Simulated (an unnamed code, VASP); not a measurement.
# Two plane-wave programs on Cu2O (Cuprite)

Contents of INCAR:

```
PREC = Accurate
ENCUT = 520
EDIFF = 1E-7
ISMEAR = -1
SIGMA = 0.05
LREAL = F
LASPH = T
NELM = 60
ALGO = Fast
ISIF = 2
LWAVE = F
LCHARG = F
LMAXMIX = 4
GGA = PE
NBANDS = 49
```

Contents of KPOINTS:

```
regular mesh
0
Gamma
  6 6 6
```

The input POSCAR:

```
Cu2O
1.0
    4.2600000000      0.0000000000      0.0000000000
    0.0000000000      4.2600000000      0.0000000000
    0.0000000000      0.0000000000      4.2600000000
Cu O
4 2
Direct
    0.7500000000      0.2500000000      0.7500000000
    0.7500000000      0.7500000000      0.2500000000
    0.2500000000      0.7500000000      0.7500000000
    0.2500000000      0.2500000000      0.2500000000
    0.5000000000      0.5000000000      0.5000000000
    0.0000000000      0.0000000000      0.0000000000
```

File KPOINTS_OPT:

```
path GXMGRX,MR
15
line-mode
reciprocal
 0.0000000000  0.0000000000  0.0000000000  G
 0.0000000000  0.5000000000  0.0000000000  X

 0.0000000000  0.5000000000  0.0000000000  X
 0.5000000000  0.5000000000  0.0000000000  M

 0.5000000000  0.5000000000  0.0000000000  M
 0.0000000000  0.0000000000  0.0000000000  G

 0.0000000000  0.0000000000  0.0000000000  G
 0.5000000000  0.5000000000  0.5000000000  R

 0.5000000000  0.5000000000  0.5000000000  R
 0.0000000000  0.5000000000  0.0000000000  X

 0.5000000000  0.5000000000  0.0000000000  M
 0.5000000000  0.5000000000  0.5000000000  R
```

Contents of input.yaml:

```yaml
crystal:
  lattice:
    - [4.26, 0.0, 0.0]
    - [0.0, 4.26, 0.0]
    - [0.0, 0.0, 4.26]
  atoms:
    - { symbol: Cu, position: [0.75, 0.25, 0.75] }
    - { symbol: Cu, position: [0.75, 0.75, 0.25] }
    - { symbol: Cu, position: [0.25, 0.75, 0.75] }
    - { symbol: Cu, position: [0.25, 0.25, 0.25] }
    - { symbol: O, position: [0.5, 0.5, 0.5] }
    - { symbol: O, position: [0.0, 0.0, 0.0] }
hamiltonian:
  xc: pbe
  pseudopotentials: { kind: paw }
kpoints:
  mp_grid: { grid: [6, 6, 6] }
  band_path:
    path:
      - [[0.0, 0.0, 0.0], [0.0, 0.5, 0.0], [0.5, 0.5, 0.0], [0.0, 0.0, 0.0], [0.5, 0.5, 0.5], [0.0, 0.5, 0.0]]
      - [[0.5, 0.5, 0.0], [0.5, 0.5, 0.5]]
    npoints: 14
scf:
  occupations: { method: fermi_dirac, width: 0.05 }
  n_extra_bands: 15
output:
  forces: true
  stress: true
  eigenvalues: true
  fatbands: false
  write_density: true
  write_potential: true
  elf: true
  volumetric_format: npy
```

Alike in both runs: task band structure; functional PBE; k mesh 6 × 6 × 6; occupations fermi-dirac, width 0.05 eV; no spin polarisation.

```csv
,VASP,unnamed code
version,VASP 6.6.1,unnamed code
potentials or method,"VASP PAW PBE potentials, release 64 (Cu_pv, O)",unnamed-code PAW
plane-wave cutoff (eV),520,420
valence electrons in the cell,80,88
```

```tsv
	VASP	unnamed code	unnamed code less VASP
gap on the k mesh at the Fermi level (eV)	0.54	0.53	-0.006
least direct gap on the mesh (eV)	0.54	0.53	-0.006
gap along the band path (eV)	0.54	0.53	-0.006
pressure (GPa)	2.2	3.2	+1.01
```

The two sets of potentials don't hold the same shells in valence.

Caveats: the pressure holds a Pulay correction of +0.4 GPa for the finite cutoff (unnamed code). PBE gaps usually lie below the measured ones, often by a third to a half.

Run times:

- unnamed code: 14 s of wall time on 2 threads of an Intel Xeon at 2.5 GHz (Skylake/Cascade Lake), started by `dft run input.yaml --threads 2 --pin off --max-ram 5632MiB --backend cpu --events-out ev --progress --plain --runs-dir out`.

Each time is that of a single run on a host shared with other jobs, which can slow it. A time includes anything else that the run computed. The unnamed code was a development build.
